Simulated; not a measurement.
Level of theory: DFT PBE, scalar-relativistic, plane waves, PAW. Settings: cutoff 420 eV, Γ-centred meshes no coarser than 0.19 Å⁻¹ for metals and 0.3 Å⁻¹ for insulators (2π included), Gaussian smearing.

All energies are static (0 K, no zero-point motion). The comparison covers the computed candidates alone. The k mesh leaves about 4 meV/atom of noise in metals. Spin–orbit coupling is left out. No run is spin-polarised.

7 distinct structures were compared, and only named types are asked about.

Which is lower for BW, the caesium chloride or the NaTl (B32) structure, and by how much?

The caesium chloride structure, by 938 meV/atom. It takes 10.9 Å³/atom against 12.1.

Which is lower for BW, the nickel arsenide (B on Ni sites) or the NaTl (B32) structure, and by how much?

The nickel arsenide (B on Ni sites) structure, by 1396 meV/atom. It takes 11.2 Å³/atom against 12.1.

Which is lower for BW, the nickel arsenide (B on Ni sites) or the tungsten carbide structure, and by how much?

The nickel arsenide (B on Ni sites) structure, by 187 meV/atom. It takes 11.2 Å³/atom against 11.5.

Timing: 12 of the runs behind this (PBE cell relaxation) took 12 s to 5.1 min of wall time each (median 51 s), on 1 to 2 threads of Arm Neoverse V2 (where recorded). Some hosts were shared with other jobs. The program was a development build.
